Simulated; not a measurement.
## Relativity in LuAu

```
CELL_PARAMETERS angstrom
3.49665 0.00000 0.00000
0.00000 3.49665 0.00000
0.00000 0.00000 3.49665
ATOMIC_POSITIONS crystal
Lu 0.50000 0.50000 0.50000
Au 0.00000 0.00000 0.00000
```

Atom numbers follow the list: Lu1, Au2.

The cell is the one relaxed in the Materials Project (mp-11249), not relaxed further here; entries there can be hypothetical.

One fixed cell is solved with PBE by LAPW (all electrons) under different relativistic treatments. Pressure is positive in compression.

Numerical set-up: a Γ-centred 12×12×12 k mesh, Fermi–Dirac smearing of 0.05 eV, basis error target 0.5 meV/atom, no spin polarisation.

```csv
setting,P (GPa)
scalar-relativistic,?
non-relativistic,18.68
with spin–orbit coupling,?
"scalar-relativistic, inner shells corrected to Dirac",3.22
```

(1) Fill in "P (GPa)" for the row "with spin–orbit coupling".

(2) What belongs in the row "scalar-relativistic", column "P (GPa)"?

Answers

(1) 2.26.

(2) 3.17.

Cost: 4 timed runs behind this (inputs of 2 atoms) took 61 s to 15 min of wall time each, on one thread of Arm Neoverse V1 (where recorded). Some hosts were shared, and the program was a development build.
